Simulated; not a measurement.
## Response of MgSe to small distortions

```
Mg Se
1.0
     4.22147    0.00000    0.00000
    -2.11073    3.65590    0.00000
     0.00000    0.00000    6.81672
Mg Se
2 2
Cartesian
  2.1107 1.2186 3.3969
  0.0000 2.4373 6.8052
  2.1107 1.2186 5.9761
  0.0000 2.4373 2.5678
```

Atoms are numbered in the order listed.

Structure from Materials Project entry mp-1018040 (possibly hypothetical), not relaxed further.

The calculation used an electronic-structure code, DFT, PBE, PAW with the program's default frozen-core files, scalar-relativistic.

Settings: a Γ-centred 7×7×4 k mesh, Fermi–Dirac smearing of 0.01 eV, cutoff 420 eV, no spin polarisation.

The unchanged cell is at 1.12 GPa.

Semilocal functionals give too small gaps.

x, y and z are the Cartesian axes of the cell as listed; fractional coordinates follow a strain, and an engineering shear is twice the off-diagonal strain component.

Vzz stands for the principal value of largest size of the field-gradient tensor, whatever its axis.

(1) With this change (equal xy, yz and zx engineering shear strains of -3 %), what becomes of the energy and stress and forces and field gradients and gap?

(2) With this change (equal xy, yz and zx engineering shear strains of -1 %), what becomes of the energy and stress and forces and field gradients and gap?

(3) With this change (equal xy, yz and zx engineering shear strains of +2 %), what becomes of the energy and stress and forces and field gradients and gap?

(4) With this change (equal xy, yz and zx engineering shear strains of -2 %), what becomes of the energy and stress and forces and field gradients and gap?

(5) With this change (equal xy, yz and zx engineering shear strains of +1 %), what becomes of the energy and stress and forces and field gradients and gap?

(6) With this change (equal xy, yz and zx engineering shear strains of +3 %), what becomes of the energy and stress and forces and field gradients and gap?

Answers

(1) Energy change +5.8 meV/atom; stress change (xx, yy, zz, yz, xz, xy) 0.10, 0.07, 0.03, 0.64, 0.64, 1.00 GPa, compression positive; change of the force on Se3 (-0.301, -0.121, -0.019) eV/Å; Vzz in 10²¹ V/m²: Mg1 0.08 → 0.28 (η = 0.50), Mg2 0.08 → -0.37 (η = 0.55), Se3 -0.10 → -1.89 (η = 0.16), Se4 -0.10 → -1.83 (η = 0.13); gap on the k mesh 2.67 → 2.59 eV.

(2) Energy change +0.6 meV/atom; stress change (xx, yy, zz, yz, xz, xy) 0.01, 0.01, 0.00, 0.21, 0.21, 0.33 GPa, compression positive; change of the force on Se3 (-0.095, -0.036, -0.002) eV/Å; Vzz in 10²¹ V/m²: Mg1 0.08 → 0.12 (η = 0.65), Mg2 0.08 → -0.14 (η = 0.43), Se3 -0.10 → -0.63 (η = 0.26), Se4 -0.10 → -0.62 (η = 0.20); gap on the k mesh 2.67 → 2.66 eV.

(3) Energy change +2.5 meV/atom; stress change (xx, yy, zz, yz, xz, xy) 0.04, 0.03, 0.01, -0.42, -0.42, -0.66 GPa, compression positive; change of the force on Se3 (0.175, 0.061, -0.008) eV/Å; Vzz in 10²¹ V/m²: Mg1 0.08 → -0.20 (η = 0.31), Mg2 0.08 → -0.25 (η = 0.59), Se3 -0.10 → 1.24 (η = 0.05), Se4 -0.10 → 1.26 (η = 0.04); gap on the k mesh 2.67 → 2.64 eV.

(4) Energy change +2.6 meV/atom; stress change (xx, yy, zz, yz, xz, xy) 0.04, 0.03, 0.01, 0.43, 0.43, 0.67 GPa, compression positive; change of the force on Se3 (-0.195, -0.077, -0.009) eV/Å; Vzz in 10²¹ V/m²: Mg1 0.08 → 0.19 (η = 0.58), Mg2 0.08 → -0.26 (η = 0.47), Se3 -0.10 → -1.26 (η = 0.19), Se4 -0.10 → -1.23 (η = 0.14); gap on the k mesh 2.67 → 2.63 eV.

(5) Energy change +0.6 meV/atom; stress change (xx, yy, zz, yz, xz, xy) 0.01, 0.01, 0.00, -0.21, -0.21, -0.33 GPa, compression positive; change of the force on Se3 (0.090, 0.033, -0.002) eV/Å; Vzz in 10²¹ V/m²: Mg1 0.08 → -0.11 (η = 0.73), Mg2 0.08 → -0.14 (η = 0.52), Se3 -0.10 → 0.63 (η = 0.07), Se4 -0.10 → 0.63 (η = 0.12); gap on the k mesh 2.67 → 2.66 eV.

(6) Energy change +5.6 meV/atom; stress change (xx, yy, zz, yz, xz, xy) 0.09, 0.07, 0.03, -0.63, -0.63, -0.98 GPa, compression positive; change of the force on Se3 (0.256, 0.086, -0.019) eV/Å; Vzz in 10²¹ V/m²: Mg1 0.08 → -0.29 (η = 0.14), Mg2 0.08 → -0.36 (η = 0.69), Se3 -0.10 → 1.84 (η = 0.07), Se4 -0.10 → 1.90 (η = 0.02); gap on the k mesh 2.67 → 2.62 eV.

Cost: 7 timed runs behind this (inputs of 4 atoms) took 28 to 54 s of wall time each (median 29 s), on one thread of Arm Neoverse V1. Launch command of the longest: `dft run input.yaml --threads 1 --pin off --max-ram 4096MiB --backend cpu --events-out ev --progress --plain --runs-dir out`. The hosts were shared, and the program was a development build.
